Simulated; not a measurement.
KMgF3:

```
CELL_PARAMETERS angstrom
3.98590 0.00000 0.00000
0.00000 3.98590 0.00000
0.00000 0.00000 3.98590
ATOMIC_POSITIONS crystal
K 0.50000 0.50000 0.50000
Mg 0.00000 0.00000 0.00000
F 0.00000 0.00000 0.50000
F 0.00000 0.50000 0.00000
F 0.50000 0.00000 0.00000
```

Program: an electronic-structure code. Alike in all runs: task band structure; potentials or basis all-electron LAPW, scalar-relativistic; no spin polarisation; cell as given; k mesh 7 × 7 × 7; smearing fermi-dirac 0.05 eV; basis error allowed 0.002 eV/atom.

Task: Order these runs on this cell by their band gap on the k mesh, lowest first.
A. level LDA; cutoff (eV) 333
B. level PBEsol; cutoff (eV) 333
C. level r2SCAN; cutoff (eV) 334

Result: A (7.00 eV), B (7.17 eV), C (8.30 eV).

A k mesh can miss the band edges.

Runs at the PBE level aren't shown here.

Cost: 3 timed runs behind this (inputs of 5 atoms) took 8.1 to 16 s of wall time each, on 4 threads of Intel Xeon Platinum 8259CL (Skylake/Cascade Lake). The hosts were shared, and the program was a development build.
